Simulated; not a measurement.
Crystal: NbRu.

```xyz
2
Lattice="3.1840 0.0000 0.0000 0.0000 3.1840 0.0000 0.0000 0.0000 3.1840" Properties=species:S:1:pos:R:3 pbc="T T T"
Ru    1.5920    1.5920    1.5920
Nb    0.0000    0.0000    0.0000
```

Base run:

| Item | Value |
| --- | --- |
| Program | unnamed code |
| Functional | LDA |
| Potentials or basis | built-in PAW |
| Cutoff | 420 eV |
| Density cutoff | 1680 eV |
| k mesh | 8 × 8 × 8 |
| Occupations | gaussian, width 0.05 eV |
| Spin | no spin polarisation |

Its results: band gap on the k mesh none (metal or under the smearing width); pressure -14.3 GPa.

Question: The run is repeated on the same cell with these changes: functional from LDA to PBEsol; hubbard terms from none to Nb d U = 6.2 eV, Ru d U = 7 eV; hubbard projectors from none to ortho-atomic (the default). What comes out?

Answer: Band gap on the k mesh none (metal or under the smearing width); pressure -4.1 GPa.

Several settings changed at once, so the effect can't be laid on one alone.

Caveats: the PAW data sets come from PBE, with cores solved anew for the run's functional, which leaves a small shift of forces and pressure; U without spin polarisation on a metal has little footing (some runs); the U is typed as a test and isn't derived for this compound (some runs).

Not every run made on this cell is shown here.

Time and hardware: of two timed runs behind this (inputs of 2 atoms), the shorter took 1.1 s of wall time and the longer 4.7 s, on one thread of Intel Xeon at 2.3 GHz. Of these: LDA single point, 1.1 s. Launch command: `dft run input.yaml --threads 1 --pin off --max-ram 3584MiB --backend cpu --events-out ev --progress --plain --runs-dir out`. The hosts were shared with other jobs. The program was a development build.
